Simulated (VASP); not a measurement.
Te2Mo:

```
Te Mo
1.0
     3.49568    0.00000    0.00000
    -1.74784    3.02735    0.00000
     0.00000    0.00000   13.69484
Te Mo
4 2
Cartesian
  0.0000 2.0182 8.4530
  1.7478 1.0091 1.6056
  0.0000 2.0182 12.0892
  1.7478 1.0091 5.2418
  0.0000 2.0182 3.4237
  1.7478 1.0091 10.2711
```

Base run:

* Program: VASP 6.6.1
* Functional: HSE06
* Potentials or basis: VASP PAW PBE potentials, release 64 (Te, Mo_sv)
* Cutoff: 520 eV
* k mesh: 6 × 6 × 2
* Occupations: gaussian, width 0.03 eV
* Spin: no spin polarisation

Its results: band gap on the k mesh 1.11 eV, indirect (least direct gap 1.46 eV); pressure -0.4 GPa; largest force 0.548 eV/Å.

The run is repeated on the same cell with these changes: functional from HSE06 to PBE; further incar settings from ALGO = Normal; EDIFF = 1e-07; NBANDS = 35 to ALGO = Fast; EDIFF = 1e-07; NBANDS = 35. What comes out?

Band gap on the k mesh 0.71 eV, indirect (least direct gap 1.03 eV); pressure 3.7 GPa; largest force 0.014 eV/Å.

Caveats: spin-orbit coupling is left out, which moves the levels of the heavy elements; this functional lacks dispersion, which binds the layers, so the pressure and a relaxed spacing across them are unreliable; the PAW data sets were made with another functional, which shifts forces and pressure a little (some runs).

A k mesh can miss the band edges.

Wall-clock times with 6 atoms in the input: PBE band structure, 61 s; HSE06 band structure, 71 min. They ran on 4 MPI ranks of Intel Xeon Platinum 8488C (Sapphire Rapids). Launch command: `mpirun -np 4 vasp_std > vasp.out`. Each time covers all that its run computed. The hosts were shared with other jobs, which can slow a run.
